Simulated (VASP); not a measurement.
# Se (P3_221) in VASP: equation of state

Aim: energy against volume of Se in PBE, for its equilibrium volume and stiffness.

Everything below comes from runs of VASP 6.6.1. Logs are shortened: lines on timing, memory, paths and dates and some standing lists are left out, and cuts for length are marked.

**1. Starting point**

It takes space group P3_221 (No. 154, trigonal). The conventional cell has a = 4.355 Å, b = 4.355 Å, c = 4.949 Å, α = 90.00°, β = 90.00°, γ = 120.00°. Se (site symmetry 2) has 2 Se at 2.32 Å as nearest neighbours.

**2. Equation of state, PBE, 25.47 Å³/atom (volume scaled by 0.94)**

Contents of INCAR:

```
  PREC = Accurate
  ENCUT = 520
  EDIFF = 1E-7
  ISMEAR = -1
  SIGMA = 0.05
  LREAL = False
  LASPH = True
  NELM = 60
  ALGO = Normal
  ISIF = 2
  LWAVE = False
  LCHARG = False
  GGA = PE
  NBANDS = 16
```

Contents of KPOINTS:

```
Automatic mesh
0
Gamma
  7 7 6
```

Contents of POSCAR:

```
Se
1.0
    4.2662640331      0.0000000000      0.0000000000
   -2.1331320165      3.6946930319      0.0000000000
    0.0000000000      0.0000000000      4.8484124658
Se
3
Direct
    0.7830000000      0.7830000000      0.5000000000
    0.0000000000      0.2170000000      0.8333333333
    0.2170000000      0.0000000000      0.1666666667
```

Potentials or basis: VASP PAW PBE potentials, release 64 (Se).

Command:

```console
$ cat potpaw_PBE.64/Se/POTCAR > POTCAR
$ mpirun -np 1 vasp_std > vasp.out
```

OUTCAR:

```text
PREC = Accurate
   ENCUT = 520
   EDIFF = 1E-7
   ISMEAR = -1
   LREAL = False
   LASPH = True
   NELM = 60
   ISIF = 2
   GGA = PE

 ion  position               nearest neighbor table
   1  0.783  0.783  0.500-   2 2.28   3 2.28
   2  0.000  0.217  0.833-   1 2.28   3 2.28
   3  0.217  0.000  0.167-   1 2.28   2 2.28

  LATTYP: Found a hexagonal cell.
 ALAT       =     4.2662640331
 C/A-ratio  =     1.1364539157

  Lattice vectors:

 A1 = (   4.2662640331,   0.0000000000,   0.0000000000)
 A2 = (  -2.1331320165,   3.6946930319,   0.0000000000)
 A3 = (   0.0000000000,   0.0000000000,   4.8484124658)

Analysis of symmetry for initial positions (statically):
=====================================================================
 Subroutine PRICEL returns:
 Original cell was already a primitive cell.

 Routine SETGRP: Setting up the symmetry group for a
 hexagonal supercell.

 Subroutine GETGRP returns: Found  6 space group operations
 (whereof  2 operations were pure point group operations)
 out of a pool of 24 trial point group operations.

The static configuration has the point symmetry C_2 .
 The point group associated with its full space group is D_3 .

Analysis of symmetry for dynamics (positions and initial velocities):
=====================================================================
 Subroutine PRICEL returns:
 Original cell was already a primitive cell.

 Routine SETGRP: Setting up the symmetry group for a
 hexagonal supercell.

 Subroutine GETGRP returns: Found  6 space group operations
 (whereof  2 operations were pure point group operations)
 out of a pool of 24 trial point group operations.

The dynamic configuration has the point symmetry C_2 .
 The point group associated with its full space group is D_3 .

 Subroutine INISYM returns: Found  6 space group operations
 (whereof  2 operations are pure point group operations),
 and found     1 'primitive' translations

----------------------------------------------------------------------------------------

                                     Primitive cell

  volume of cell :      76.4233

  direct lattice vectors                    reciprocal lattice vectors
     4.266264033  0.000000000  0.000000000     0.234397119  0.135329240  0.000000000
    -2.133132016  3.694693032  0.000000000     0.000000000  0.270658480  0.000000000
     0.000000000  0.000000000  4.848412466     0.000000000  0.000000000  0.206253079

  length of vectors
     4.266264033  4.266264033  4.848412466     0.270658480  0.270658480  0.206253079

  position of ions in fractional coordinates (direct lattice)
     0.783000000  0.783000000  0.500000000
     0.000000000  0.217000000  0.833333333
     0.217000000  0.000000000  0.166666667

  ion indices of the primitive-cell ions
   primitive index   ion index
                 1           1
                 2           2
                 3           3

----------------------------------------------------------------------------------------

 KPOINTS: Automatic mesh

Automatic generation of k-mesh.
 Grid dimensions read from file:
 generate k-points for:    7    7    6

 Generating k-lattice:

  Cartesian coordinates                     Fractional coordinates (reciprocal lattice)
     0.033485303  0.019332749  0.000000000     0.142857143  0.000000000  0.000000000
     0.000000000  0.038665497  0.000000000     0.000000000  0.142857143  0.000000000
     0.000000000  0.000000000  0.034375513     0.000000000  0.000000000  0.166666667

  Length of vectors
     0.038665497  0.038665497  0.034375513

  Shift w.r.t. Gamma in fractional coordinates (k-lattice)
     0.000000000  0.000000000  0.000000000

 Subroutine IBZKPT returns following result:
 ===========================================

 Found     40 irreducible k-points:

 Following reciprocal coordinates:
            Coordinates               Weight
  0.000000  0.000000  0.000000      1.000000
  0.142857 -0.000000  0.000000      6.000000
  0.285714  0.000000  0.000000      6.000000
  0.428571 -0.000000  0.000000      6.000000
  0.142857  0.142857  0.000000      6.000000
  0.285714  0.142857  0.000000     12.000000
[... 32 lines left out ...]
  0.428571  0.142857  0.500000      6.000000
  0.285714  0.285714  0.500000      6.000000
   k-points           NKPTS =     40   k-points in BZ     NKDIM =     40   number of bands    NBANDS=     16
   number of dos      NEDOS =    301   number of ions     NIONS =      3
   total plane-waves  NPLWV =  36864
   dimension x,y,z NGX =    32 NGY =   32 NGZ =   36
   dimension x,y,z NGXF=    64 NGYF=   64 NGZF=   72
   ions per type =               3
   NGX,Y,Z   is equivalent  to a cutoff of  12.47, 12.47, 12.34 a.u.
   NGXF,Y,Z  is equivalent  to a cutoff of  24.94, 24.94, 24.69 a.u.
 SYSTEM =  unknown system
   PREC   = accura    normal or accurate (medium, high low for compatibility)
   ISTART =      0    job   : 0-new  1-cont  2-samecut
   ICHARG =      2    charge: 1-file 2-atom 10-const
[... 111 lines left out ...]
     15      11.3107      0.00000
     16      11.8032      0.00000

 k-point     6 :       0.2857    0.1429    0.0000
  band No.  band energies     occupation
      1     -12.8749      2.00000
      2      -8.9654      2.00000
      3      -8.6104      2.00000
      4      -2.2499      2.00000
      5      -1.8163      2.00000
      6      -0.2326      2.00000
[... 8 lines left out ...]
     15      12.2510      0.00000
     16      12.8825      0.00000

 k-point     7 :       0.4286    0.1429    0.0000
  band No.  band energies     occupation
      1     -12.7800      2.00000
      2      -9.0549      2.00000
      3      -8.6164      2.00000
      4      -2.3451      2.00000
      5      -1.8954      2.00000
      6      -0.1345      2.00000
[... 8 lines left out ...]
     15      12.3512      0.00000
     16      13.4564      0.00000

 k-point     8 :       0.2857    0.2857    0.0000
  band No.  band energies     occupation
      1     -12.7583      2.00000
      2      -8.9457      2.00000
      3      -8.7577      2.00000
      4      -2.2334      2.00000
      5      -2.0874      2.00000
      6       0.0963      2.00000
[... 8 lines left out ...]
     15      11.9219      0.00000
     16      12.8287      0.00000

 k-point     9 :       0.0000    0.0000    0.1667
  band No.  band energies     occupation
      1     -13.1409      2.00000
      2      -9.8989      2.00000
      3      -7.3360      2.00000
      4      -1.2231      2.00000
      5      -0.6098      2.00000
      6      -0.5089      2.00000
[... 8 lines left out ...]
     15      10.2492      0.00000
     16      10.8169      0.00000
[... 476 lines left out ...]
 k-point    35 :       0.2857    0.0000    0.5000
  band No.  band energies     occupation
      1     -11.8158      2.00000
      2     -11.7443      2.00000
      3      -6.5529      2.00000
      4      -2.7184      2.00000
      5      -1.1760      2.00000
      6      -0.9405      2.00000
[... 8 lines left out ...]
     15      11.2743      0.00000
     16      12.3064      0.00000

 k-point    36 :       0.4286   -0.0000    0.5000
  band No.  band energies     occupation
      1     -11.7035      2.00000
      2     -11.5771      2.00000
      3      -6.9671      2.00000
      4      -3.1021      2.00000
      5      -1.4712      2.00000
      6      -1.1990      2.00000
[... 8 lines left out ...]
     15      12.1190      0.00000
     16      12.7308      0.00000

 k-point    37 :       0.1429    0.1429    0.5000
  band No.  band energies     occupation
      1     -11.8490      2.00000
      2     -11.8022      2.00000
      3      -6.4035      2.00000
      4      -2.5739      2.00000
      5      -1.0290      2.00000
      6      -0.9813      2.00000
[... 8 lines left out ...]
     15      11.6647      0.00000
     16      11.7875      0.00000

 k-point    38 :       0.2857    0.1429    0.5000
  band No.  band energies     occupation
      1     -11.7159      2.00000
      2     -11.6317      2.00000
      3      -6.8553      2.00000
      4      -2.9325      2.00000
      5      -1.5479      2.00000
      6      -1.3967      2.00000
[... 8 lines left out ...]
     15      11.6373      0.00000
     16      12.6454      0.00000

 k-point    39 :       0.4286    0.1429    0.5000
  band No.  band energies     occupation
      1     -11.6533      2.00000
      2     -11.5486      2.00000
      3      -7.0527      2.00000
      4      -3.1084      2.00000
      5      -1.7239      2.00000
      6      -1.5745      2.00000
[... 8 lines left out ...]
     15      12.3813      0.00000
     16      12.5595      0.00000

 k-point    40 :       0.2857    0.2857    0.5000
  band No.  band energies     occupation
      1     -11.6077      2.00000
      2     -11.5613      2.00000
      3      -7.0721      2.00000
      4      -3.0228      2.00000
      5      -1.9510      2.00000
      6      -1.8686      2.00000
[... 8 lines left out ...]
     15      11.7603      0.00000
     16      12.4640      0.00000

------------------------ aborting loop because EDIFF is reached ----------------------------------------

  FORCE on cell =-STRESS in cart. coord.  units (eV):
  Direction    XX          YY          ZZ          XY          YZ          ZX
  --------------------------------------------------------------------------------------
  -------------------------------------------------------------------------------------
  Total        4.1433269      4.1433269      6.9929377      0.0000000      0.0000000      0.0000000
  in kB       86.8628617     86.8628617    146.6035858      0.0000000      0.0000000      0.0000000
  external PRESSURE =     106.7764364 kB  Pullay stress =       0.0000000 kB

 VOLUME and BASIS-vectors are now :
 -----------------------------------------------------------------------------
  energy-cutoff  :      520.00
  volume of cell :       76.42
      direct lattice vectors                 reciprocal lattice vectors
     4.266264033  0.000000000  0.000000000     0.234397119  0.135329240  0.000000000
    -2.133132016  3.694693032  0.000000000     0.000000000  0.270658480  0.000000000
     0.000000000  0.000000000  4.848412466     0.000000000  0.000000000  0.206253079

 POSITION                                       TOTAL-FORCE (eV/Angst)
 -----------------------------------------------------------------------------------
      1.67024      2.89294      2.42421        -1.013872     -1.756078      0.000000
     -0.46289      0.80175      4.04034        -1.013872      1.756078      0.000000
      0.92578      0.00000      0.80807         2.027745     -0.000000     -0.000000
 -----------------------------------------------------------------------------------
    total drift:                               -0.000000     -0.000000      0.000000

  FREE ENERGIE OF THE ION-ELECTRON SYSTEM (eV)
  ---------------------------------------------------
  free  energy   TOTEN  =       -10.1253401750 eV

  energy  without entropy=      -10.1253398550  energy(sigma->0) =      -10.12534002
```

Run time: 35 s. Hardware: 1 thread of Intel Xeon Platinum 8488C (Sapphire Rapids), shared host; peak memory 0.19 GiB.

What came out:

* Free energy: -10.1253 eV
* Pressure: 10.7 GPa
* Largest force: 2.028 eV/Å
* Band gap on the k mesh: 1.22 eV, indirect (least direct gap 1.44 eV)

Caveat: an odd mesh through Γ misses points on the zone boundary, where band edges often lie; forces of over 1 eV/Å show positions far from the minimum, so gaps and moduli don't describe the material at rest.

**3. Equation of state, PBE, 26.02 Å³/atom (volume scaled by 0.96)**

Contents of INCAR:

```
SYSTEM = Se
PREC = Accurate
ENCUT = 520
EDIFF = 1E-7
ISMEAR = -1
SIGMA = 0.05
LREAL = .FALSE.
LASPH = .TRUE.
NELM = 80
ALGO = Normal
ISIF = 2
LWAVE = .FALSE.
LCHARG = .FALSE.
GGA = PE
NBANDS = 16
```

Contents of KPOINTS:

```
Automatic mesh
0
G
  7 7 6
  0 0 0
```

Contents of POSCAR:

```
Se
1.0
    4.2963091359      0.0000000000      0.0000000000
   -2.1481545680      3.7207128542      0.0000000000
    0.0000000000      0.0000000000      4.8825573405
Se
3
Direct
    0.7830000000      0.7830000000      0.5000000000
    0.0000000000      0.2170000000      0.8333333333
    0.2170000000      0.0000000000      0.1666666667
```

Potentials or basis: VASP PAW PBE potentials, release 64 (Se).

Command:

```console
$ cat potpaw_PBE.64/Se/POTCAR > POTCAR
$ mpirun -np 1 vasp_std > vasp.out
```

Wall time 36 s (1 thread of Intel Xeon Platinum 8488C (Sapphire Rapids), shared host); peak memory 0.19 GiB.

It converged, with:

```
Free energy            : -10.2243 eV
Pressure               : 8.8 GPa
Largest force          : 1.728 eV/Å
Band gap on the k mesh : 1.20 eV, indirect (least direct gap 1.42 eV)
```

Caveat: an odd mesh through Γ misses points on the zone boundary, where band edges often lie; forces of over 1 eV/Å show positions far from the minimum, so gaps and moduli don't describe the material at rest.

**4. Equation of state, PBE, 26.56 Å³/atom (volume scaled by 0.98)**

Contents of INCAR:

```
ALGO = Normal
EDIFF = 1E-7
ENCUT = 520
GGA = PE
ISIF = 2
ISMEAR = -1
LASPH = T
LCHARG = F
LREAL = F
LWAVE = F
NBANDS = 16
NELM = 100
PREC = Accurate
SIGMA = 0.05
```

Contents of KPOINTS:

```
k-points
0
Gamma
  7 7 6
```

Contents of POSCAR:

```
Se
1.0
    4.3259397904      0.0000000000      0.0000000000
   -2.1629698952      3.7463737537      0.0000000000
    0.0000000000      0.0000000000      4.9162312139
Se
3
Direct
    0.7830000000      0.7830000000      0.5000000000
    0.0000000000      0.2170000000      0.8333333333
    0.2170000000      0.0000000000      0.1666666667
```

Command:

```console
$ cat potpaw_PBE.64/Se/POTCAR > POTCAR
$ mpirun -np 1 vasp_std > vasp.out
```

It took 34 s on 1 thread of Intel Xeon Platinum 8488C (Sapphire Rapids), shared host; peak memory 0.2 GiB.

The run converged. Its results:

```
Free energy            : -10.3056 eV
Pressure               : 7.2 GPa
Largest force          : 1.448 eV/Å
Band gap on the k mesh : 1.18 eV, indirect (least direct gap 1.40 eV)
```

Caveat: an odd mesh through Γ misses points on the zone boundary, where band edges often lie; forces of over 1 eV/Å show positions far from the minimum, so gaps and moduli don't describe the material at rest.

**5. Equation of state, PBE, 27.64 Å³/atom (volume scaled by 1.02)**

Contents of INCAR:

```
SYSTEM = Se
PREC = Accurate
ENCUT = 520
EDIFF = 1E-7
ISMEAR = -1
SIGMA = 0.05
LREAL = .False.
LASPH = .True.
NELM = 80
ALGO = Normal
ISIF = 2
LWAVE = .False.
LCHARG = .False.
GGA = PE
NBANDS = 16
```

Contents of KPOINTS:

```
Automatic mesh
0
Gamma
  7 7 6
  0 0 0
```

Contents of POSCAR:

```
Se
1.0
    4.3840130260      0.0000000000      0.0000000000
   -2.1920065130      3.7966666510      0.0000000000
    0.0000000000      0.0000000000      4.9822287698
Se
3
Direct
    0.7830000000      0.7830000000      0.5000000000
    0.0000000000      0.2170000000      0.8333333333
    0.2170000000      0.0000000000      0.1666666667
```

Command:

```console
$ cat potpaw_PBE.64/Se/POTCAR > POTCAR
$ mpirun -np 1 vasp_std > vasp.out
```

It took 47 s on 1 thread of Intel Xeon Platinum 8488C (Sapphire Rapids), shared host; peak memory 0.22 GiB.

The run converged. Its results:

```
Free energy            : -10.4220 eV
Pressure               : 4.4 GPa
Largest force          : 0.945 eV/Å
Band gap on the k mesh : 1.14 eV, indirect (least direct gap 1.36 eV)
```

Caveat: an odd mesh through Γ misses points on the zone boundary, where band edges often lie.

**6. Equation of state, PBE, 28.18 Å³/atom (volume scaled by 1.04)**

Contents of INCAR:

```
SYSTEM = Se
PREC = Accurate
ENCUT = 520
EDIFF = 1E-7
ISMEAR = -1
SIGMA = 0.05
LREAL = .FALSE.
LASPH = .TRUE.
NELM = 100
ALGO = Normal
ISIF = 2
LWAVE = .FALSE.
LCHARG = .FALSE.
GGA = PE
NBANDS = 16
```

Contents of KPOINTS:

```
Automatic mesh
0
G
  7 7 6
  0 0 0
```

Contents of POSCAR:

```
Se
1.0
    4.4124814407      0.0000000000      0.0000000000
   -2.2062407204      3.8213210214      0.0000000000
    0.0000000000      0.0000000000      5.0145818112
Se
3
Direct
    0.7830000000      0.7830000000      0.5000000000
    0.0000000000      0.2170000000      0.8333333333
    0.2170000000      0.0000000000      0.1666666667
```

Potentials or basis: VASP PAW PBE potentials, release 64 (Se).

Command:

```console
$ cat potpaw_PBE.64/Se/POTCAR > POTCAR
$ mpirun -np 1 vasp_std > vasp.out
```

Run time: 41 s. Hardware: 1 thread of Intel Xeon Platinum 8488C (Sapphire Rapids), shared host; peak memory 0.22 GiB.

The run converged. Its results:

```yaml
Free_energy: -10.4599 eV
Pressure: 3.1 GPa
Largest_force: 0.717 eV/Å
Band_gap_on_the_k_mesh: 1.12 eV, indirect (least direct gap 1.34 eV)
```

Caveat: an odd mesh through Γ misses points on the zone boundary, where band edges often lie.

**7. Equation of state, PBE, 28.73 Å³/atom (volume scaled by 1.06)**

Contents of INCAR:

```
  PREC = Accurate
  ENCUT = 520
  EDIFF = 1E-7
  ISMEAR = -1
  SIGMA = 0.05
  LREAL = False
  LASPH = True
  NELM = 80
  ALGO = Normal
  ISIF = 2
  LWAVE = False
  LCHARG = False
  GGA = PE
  NBANDS = 16
```

Contents of KPOINTS:

```
regular mesh
0
Gamma
  7 7 6
```

Contents of POSCAR:

```
Se
1.0
    4.4405871758      0.0000000000      0.0000000000
   -2.2202935879      3.8456613020      0.0000000000
    0.0000000000      0.0000000000      5.0465226839
Se
3
Direct
    0.7830000000      0.7830000000      0.5000000000
    0.0000000000      0.2170000000      0.8333333333
    0.2170000000      0.0000000000      0.1666666667
```

Command:

```console
$ cat potpaw_PBE.64/Se/POTCAR > POTCAR
$ mpirun -np 1 vasp_std > vasp.out
```

It took 45 s on 1 thread of Intel Xeon Platinum 8488C (Sapphire Rapids), shared host; peak memory 0.22 GiB.

The run converged. Its results:

```yaml
Free_energy: -10.4860 eV
Pressure: 2.0 GPa
Largest_force: 0.505 eV/Å
Band_gap_on_the_k_mesh: 1.10 eV, indirect (least direct gap 1.31 eV)
```

Caveat: an odd mesh through Γ misses points on the zone boundary, where band edges often lie.

**8. Equation of state, PBE**

Potentials or basis: VASP PAW PBE potentials, release 64 (Se).

This step only gathers the single runs of the series.

Results:

```yaml
Equilibrium_volume: "29.88 Å³/atom (rough: see the caveat)"
Bulk_modulus_at_fixed_shape_and_positions: 47 GPa (rough)
```

Energy against volume, from the lowest point:
```tsv
volume (Å³/atom)	energy (meV/atom)
25.474	120.21
26.016	87.22
26.558	60.11
27.100	38.32
27.642	21.33
28.184	8.70
28.726	0.00
```

Caveat: the minimum lies near or beyond the end of the volumes run; the cell was scaled at fixed shape and fractional positions, which overstates the stiffness of a crystal with free parameters, most of all of layers and chains.
